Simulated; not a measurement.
# LDA, PBE, PBEsol and r²SCAN on TiRh

```
CELL_PARAMETERS angstrom
2.98800 0.00000 0.00000
0.00000 2.98800 0.00000
0.00000 0.00000 3.35000
ATOMIC_POSITIONS crystal
Ti 0.50000 0.50000 0.50000
Rh 0.00000 0.00000 0.00000
```

Atom numbers follow the list: Ti1, Rh2.

The cell is COD entry 1523124, as deposited and not checked against the literature; nothing was relaxed.

Spin polarisation is left out, and whether a magnetic state lies lower isn't shown here.

One fixed cell is solved with several functionals by all-electron LAPW, scalar-relativistically. A positive pressure means that the functional wants a larger cell.

Settings: a Γ-centred 11×11×10 k mesh, Fermi–Dirac smearing of 0.05 eV, basis error target 1 meV/atom, no spin polarisation.

(1) One of the runs gave P (GPa) = -6.73, lowest level at Γ above −25 eV, from the valence-band top or, without a gap, the Fermi level (eV) = -7.46. Which setting was it?
A. PBEsol
B. LDA
C. PBE
D. r²SCAN

## Answers

(1) A. The full set:
```csv
setting,P (GPa),"lowest level at Γ above −25 eV, from the valence-band top or, without a gap, the Fermi level (eV)"
PBE,0.53,-7.42
LDA,-11.92,-7.41
PBEsol,-6.73,-7.46
r²SCAN,-3.06,-7.88
```

Timing: 4 timed runs behind this (inputs of 2 atoms) took 27 to 38 s of wall time each, on one thread of Arm Neoverse V1 (where recorded). Launch command of the longest: `dft run input.yaml --threads 1 --pin off --max-ram 2048MiB --backend cpu --events-out ev --progress --plain --runs-dir out`. Some hosts were shared, and the program was a development build.
